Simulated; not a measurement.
**Field gradients of KAs₄ClO₆ from run to run**

Cell of run 1: a structure deposited in the COD, atoms as given.

Space group P6/mmm (No. 191); a = 5.2520, c = 8.8800 Å, γ = 120.00°.

```
site  Wyckoff  site symmetry       x       y       z
   K       1b          6/mmm  0.0000  0.0000  0.5000
  As       4h            3m.  0.3333  0.6667  0.2053
  Cl       1a          6/mmm  0.0000  0.0000  0.0000
   O       6i            2mm  0.5000  0.0000  0.3136
```

One atom of each set is listed.

Relaxed positions (PBE, cell held):

K (0.0000, 0.0000, 0.5000)
As (0.3333, 0.6667, 0.2027)
Cl (0.0000, 0.0000, 0.0000)
O (0.5000, 0.0000, 0.3155)

All runs are DFT with the program (plane waves and PAW, scalar-relativistic unless spin–orbit coupling is named, Γ-centred meshes, Fermi–Dirac smearing where given) in this cell.

Run 1: PBE, atoms as given; 420 eV, 5×5×3 k-points, smearing 0.02 eV.
Run 2: PBE, atoms relaxed; 420 eV, 5×5×3 k-points, smearing 0.02 eV.
Run 3: r2SCAN, at the relaxed atoms; 500 eV, 5×5×3 k-points, smearing 0.02 eV.

```json
{"run": "1", "K V_zz (η)": "1.05 (0.00)", "As V_zz (η)": "-23.8 (0.00)", "Cl V_zz (η)": "-0.078 (0.00)", "O V_zz (η)": "10.00 (0.76)"}
{"run": "2", "K V_zz (η)": "?", "As V_zz (η)": "?", "Cl V_zz (η)": "?", "O V_zz (η)": "?"}
{"run": "3", "K V_zz (η)": "1.22 (0.00)", "As V_zz (η)": "-25.2 (0.00)", "Cl V_zz (η)": "0.032 (0.00)", "O V_zz (η)": "-9.79 (0.97)"}
```

V_zz in 10²¹ V/m².

Q: Estimate the row of run 2.

A: K: 1.12 (0.00); As: -23.5 (0.00); Cl: -0.65 (0.00); O: 9.49 (0.98). It lies nearest to run 1, from whose tensors on these sites it differs by 1.10 at most (largest principal value of the difference, on O). Taken one at a time, the functional (r2SCAN with its higher cutoff) moves the tensors on these sites by up to 1.69 (largest principal value of the change, on As), the positions of the atoms (as given or relaxed) by 1.10 (O). On some sites the largest principal value moves to another axis from run to run, and the sign of V_zz can flip with it. On O η is near 1, so the change of sign is little more than a relabelling of axes.

In runs 1, 3 the atoms aren't at the calculated equilibrium (largest force 1.3, 0.89 eV/Å).

Cost: 3 timed runs behind this (inputs of 12 atoms) needed 15 to 37 s of wall time each, on one thread of Arm Neoverse V1. Launch command: `dft run input.yaml --threads 1 --pin off --max-ram 2560MiB --backend cpu --events-out ev --progress --plain --runs-dir out`. The hosts were shared, and the program was a development build.
